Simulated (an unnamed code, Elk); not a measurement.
unnamed-code LAPW against Elk on PtRh

```yaml
crystal:
  lattice:
    - [1.37026, 0.79112, 4.47624]
    - [-1.37026, 0.79112, 4.47624]
    - [0.00000, -1.58224, 4.47624]
  atoms:
    - { symbol: Rh, position: [0.50000, 0.50000, 0.50000] }
    - { symbol: Pt, position: [0.00000, 0.00000, 0.00000] }
```

Atom numbers follow the list: Rh1, Pt2.

Structure from Materials Project entry mp-1219734 (possibly hypothetical), not relaxed further.

Spin polarisation is left out, and whether a magnetic state lies lower isn't shown here.

No spin–orbit coupling, which matters for the heavy atoms here.

Levels of theory: DFT, PBE, all-electron LAPW, scalar-relativistic (unnamed code); DFT, PBE, all-electron APW+lo, Dirac cores, scalar-relativistic bands (Elk 11.2.3 with local patches).

For LAPW: a Γ-centred 14×14×14 k mesh, Fermi–Dirac smearing of 0.03 eV, basis error target 0.25 meV/atom, no spin polarisation. Elk uses a Γ-centred 12×12×12 k mesh, Fermi–Dirac smearing of 0.0272 eV, R·Kmax = 8 on the mean sphere radius, lmax = 10.

Levels are in eV from the Fermi level of each run, named by the unnamed code's filling and matched by band index.

```csv
quantity,unnamed code,Elk,difference
"third level below zero at S0 (0.344, -0.344, 0.000)",-1.810,-1.782,+0.028
"highest filled level at S0 (0.344, -0.344, 0.000)",-0.280,-0.258,+0.022
"lowest empty level at S0 (0.344, -0.344, 0.000)",0.107,0.123,+0.016
"third empty level at S0 (0.344, -0.344, 0.000)",6.061,6.084,+0.023
"third level below zero at H2 (0.813, 0.187, 0.500)",-1.707,-1.681,+0.026
"highest filled level at H2 (0.813, 0.187, 0.500)",-0.104,-0.086,+0.018
"lowest empty level at H2 (0.813, 0.187, 0.500)",0.136,0.156,+0.020
"third empty level at H2 (0.813, 0.187, 0.500)",6.341,6.369,+0.028
"third level below zero at F (0.500, 0.000, 0.500)",-3.564,-3.557,+0.007
"highest filled level at F (0.500, 0.000, 0.500)",-0.011,-0.006,+0.005
"lowest empty level at F (0.500, 0.000, 0.500)",0.043,0.070,+0.027
"third empty level at F (0.500, 0.000, 0.500)",0.380,0.418,+0.038
```

Problem. How closely do the listed levels (all under 8 eV) agree, and where least?

Solution. On average within 22 meV; the largest difference is 38 meV, for the third empty level at F (0.500, 0.000, 0.500). Mesh, smearing or basis can differ between the runs, so the differences give a measure of numerical error and don't rank the programs.

Wall time with 2 atoms in the input: unnamed code, 3.1 min on one thread of Arm Neoverse V1. Time covers all that its run computed. Some hosts were shared with other jobs. The unnamed code was a development build.
